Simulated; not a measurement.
The system is Al2O3.

```
Al O
1.0
     2.39880    1.38495    4.46271
    -2.39880    1.38495    4.46271
     0.00000   -2.76990    4.46271
Al O
4 6
Direct
  0.69320 0.69320 0.69320
  0.30680 0.30680 0.30680
  0.50000 0.50000 0.50000
  0.00000 0.00000 0.00000
  0.10797 0.39604 0.72036
  0.27964 0.89203 0.60396
  0.60396 0.27964 0.89203
  0.39604 0.72036 0.10797
  0.72036 0.10797 0.39604
  0.89203 0.60396 0.27964
```

Measurements of this composition are mostly on another form, of space group No. 167.

| Quantity | Value |
| --- | --- |
| Program | unnamed code |
| Task | relaxation of cell and atoms |
| Functional | PBE |
| Potentials or basis | built-in PAW earlier set |
| Cutoff | 930 eV (not typed: the program's choice for these potentials) |
| k mesh | 7 × 7 × 7 |
| Occupations | fermi-dirac, width 0.05 eV |
| Spin | no spin polarisation |

At the start: volume 8.90 Å³/atom.

Problem. Where does the relaxation end?

Solution. It ends after 6 steps and the volume is 9.22 Å³/atom (+3.6 %); space group R-3 (No. 148, to 0.05 Å).

The path:
| step | energy change (eV) | largest force (eV/Å) | volume (Å³) |
| --- | --- | --- | --- |
| 1 | 0.0000 | 0.2507 | 88.96 |
| 2 | -0.0511 | 0.1360 | 90.27 |
| 3 | -0.0774 | 0.0354 | 92.06 |
| 4 | -0.0776 | 0.0207 | 92.16 |
| 5 | -0.0776 | 0.0035 | 92.15 |
| 6 | -0.0779 | 0.0035 | 92.15 |

Final structure:
```
CELL_PARAMETERS angstrom
2.42487 1.40000 4.52415
-2.42487 1.40000 4.52415
0.00000 -2.79999 4.52415
ATOMIC_POSITIONS crystal
Al 0.69315 0.69315 0.69315
Al 0.30685 0.30685 0.30685
Al 0.50000 0.50000 0.50000
Al 0.00000 0.00000 0.00000
O 0.10759 0.39631 0.72045
O 0.27955 0.89241 0.60369
O 0.60369 0.27955 0.89241
O 0.39631 0.72045 0.10759
O 0.72045 0.10759 0.39631
O 0.89241 0.60369 0.27955
```

Caveat: the plane-wave basis is chosen anew once the cell has moved, so the energies of steps on either side of that aren't comparable.

The PBE cell relaxation behind this (10 atoms in its input) took 61 s of wall time on 4 threads of Arm Neoverse V2, with a peak memory of 1.1 GiB. Command: `dft run input.yaml --threads 4 --pin off --max-ram 11264MiB --backend cpu --events-out ev --progress --plain --runs-dir out`. The host was shared, and the program was a development build.
